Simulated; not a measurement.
**An input for LiCaGaF6**

```yaml
crystal:
  lattice:
    - [5.1702053602, 0.0, 0.0]
    - [-2.5851026801, 4.4775291847, 0.0]
    - [0.0, 0.0, 9.878085]
  atoms:
    - { symbol: Li, position: [0.3333333333, 0.6666666667, 0.25] }
    - { symbol: Li, position: [0.6666666667, 0.3333333333, 0.75] }
    - { symbol: Ca, position: [0.0, 0.0, 0.0] }
    - { symbol: Ca, position: [0.0, 0.0, 0.5] }
    - { symbol: Ga, position: [0.6666666667, 0.3333333333, 0.25] }
    - { symbol: Ga, position: [0.3333333333, 0.6666666667, 0.75] }
    - { symbol: F, position: [0.9809093333, 0.3470376667, 0.140286] }
    - { symbol: F, position: [0.0190906667, 0.3661283333, 0.640286] }
    - { symbol: F, position: [0.6338716667, 0.6529623333, 0.640286] }
    - { symbol: F, position: [0.3470376667, 0.9809093333, 0.640286] }
    - { symbol: F, position: [0.6529623333, 0.0190906667, 0.359714] }
    - { symbol: F, position: [0.6529623333, 0.6338716667, 0.140286] }
    - { symbol: F, position: [0.3661283333, 0.0190906667, 0.140286] }
    - { symbol: F, position: [0.3661283333, 0.3470376667, 0.359714] }
    - { symbol: F, position: [0.3470376667, 0.3661283333, 0.859714] }
    - { symbol: F, position: [0.9809093333, 0.6338716667, 0.359714] }
    - { symbol: F, position: [0.0190906667, 0.6529623333, 0.859714] }
    - { symbol: F, position: [0.6338716667, 0.9809093333, 0.859714] }
kpoints:
  mp_grid: { grid: [5, 5, 2] }
scf:
  occupations: { method: fermi_dirac, width: 0.02 }
  max_iter: 60
hamiltonian:
  xc: scan0x
  pseudopotentials: { kind: paw }
output:
  forces: true
  stress: true
  populations: true
  efg:
    quadrupole_moments_barn: { Li: -0.0401, Ca: -0.0408, Ga: 0.107 }
    contact_densities: true
```

```sh
dft run input.yaml --threads 1 --pin off --max-ram 2560MiB --backend cpu --events-out ev --progress --plain --runs-dir out
```

Question: Does this calculation finish, and if not, why?

Answer: The program refused the input. The input holds an unknown functional. The program says:

```
Error: YAML parse error: error: line 31 column 7: hamiltonian.xc: unknown variant `scan0x`, expected one of `lda`, `lda-pw`, `pw92`, `pbe`, `pbesol`, `rpbe`, `revpbe`, `blyp`, `pbe0`, `revpbe0`, `b3lyp`, `b3lyp5`, `hse06`, `wpbeh`, `hiss`, `lc_wpbe`, `cam_b3lyp`, `hf`, `r2scan`, `r2scanh`, `r2scan0`, `r2scan50`
  --> <input>:31:7
   |
29 |   max_iter: 60
30 | hamiltonian:
31 |   xc: scan0x
   |       ^ hamiltonian.xc: unknown variant `scan0x`, expected one of `lda`, `lda-pw`, `pw92`, `pbe`, `pbesol`, `rpbe`, `revpbe`, `blyp`, `pbe0`, `revpbe0`, `b3lyp`, `b3lyp5`, `hse06`, `wpbeh`, `hiss`, `lc_wpbe`, `cam_b3lyp`, `hf`, `r2scan`, `r2scanh`, `r2scan0`, `r2scan50`
32 |   pseudopotentials: { kind: paw }
33 | output:
   |
```

Against a sound input the change was `hamiltonian.xc`: pbe → scan0x; `scf.max_iter`: not typed → 60.

With the sound settings the run converges and gives V_zz (10²¹ V/m²) Ca -0.85 (η 0.00), Ga 0.60 (η 0.00), F 8.93 (η 0.39), and under 0.004 at the other sites.
